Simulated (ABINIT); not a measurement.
MnAu:

```xyz
2
Lattice="3.2078 0.0000 0.0000 0.0000 3.2078 0.0000 0.0000 0.0000 3.2078" Properties=species:S:1:pos:R:3 pbc="T T T"
Au    0.0000    0.0000    0.0000
Mn    1.6039    1.6039    1.6039
```

The cell comes from a database or a generator and needn't be the stable form of this composition.

| Property | Result |
| --- | --- |
| Program | ABINIT 10.8.3 (patched build) |
| Task | relaxation of cell and atoms |
| Functional | PBEsol |
| Potentials or basis | JTH PAW PBE v2.0 |
| Cutoff | 707 eV |
| k mesh | 6 × 6 × 6 |
| Occupations | fermi-dirac, width 0.05 eV |
| Spin | collinear spin, ferromagnetic start |
| Starting moments | [0.0, 4.0] μB |

At the start: pressure -5.4 GPa; volume 16.50 Å³/atom.

**Question.** How do energy, volume and symmetry change on relaxing?

**Answer.** Over 6 steps the energy falls by 16.0 meV/atom and the volume is 15.65 Å³/atom (-5.2 %); space group Pm-3m (No. 221, to 0.05 Å); moment 3.88 μB per cell.

The path:
```tsv
step	energy change (eV)	largest force (eV/Å)	pressure (GPa)	volume (Å³)
1	0.0000	0.0000	-5.39	33.01
2	-0.0158	0.0000	-3.99	32.47
3	-0.0311	0.0000	1.14	31.05
4	-0.0319	0.0000	-0.26	31.35
5	-0.0319	0.0000	-0.01	31.29
6	-0.0319	0.0000	0.00	31.29
```

Final structure:
```cif
data_structure
_symmetry_space_group_name_H-M 'P 1'
_symmetry_Int_Tables_number 1
_cell_length_a 3.1512
_cell_length_b 3.1512
_cell_length_c 3.1512
_cell_angle_alpha 90.000
_cell_angle_beta 90.000
_cell_angle_gamma 90.000
_cell_volume 31.29
loop_
_atom_site_label
_atom_site_type_symbol
_atom_site_fract_x
_atom_site_fract_y
_atom_site_fract_z
_atom_site_occupancy
Au1 Au 0.00000 0.00000 0.00000 1
Mn1 Mn 0.50000 0.50000 0.50000 1
```

Caveat: the PAW data sets were made with another functional, which shifts forces and pressure a little.

The PBEsol cell relaxation behind this (2 atoms in its input) took 7.1 min of wall time on one thread of Arm Neoverse V2. The command was `abinit run.abi > log 2>&1`. The host was shared, so the time is rough.
